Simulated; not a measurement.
Crystal: Rh.

```
CELL_PARAMETERS angstrom
0.00000 1.89785 1.89785
1.89785 0.00000 1.89785
1.89785 1.89785 0.00000
ATOMIC_POSITIONS crystal
Rh 0.00000 0.00000 0.00000
```

Base run:

```yaml
Program: an electronic-structure code
Functional: r2SCAN
Potentials_or_basis: all-electron LAPW, scalar-relativistic
Cutoff: 278 eV
Density_cutoff: 1112 eV
Basis_error_allowed: 0.001 eV/atom
k_mesh: 12 × 12 × 12
Occupations: fermi-dirac, width 0.05 eV
Spin: no spin polarisation
```

Its results: pressure 0.9 GPa.

The run is repeated on the same cell with these changes: functional from r2SCAN to RPBE. What comes out?

Pressure 12.0 GPa.

Not every run made on this cell is shown here.

Timing: of two timed runs behind this, the shorter took 6.6 s of wall time and the longer 11 s, on one thread of Arm Neoverse V1 or Arm Neoverse V2. The hosts were shared, and the program was a development build.
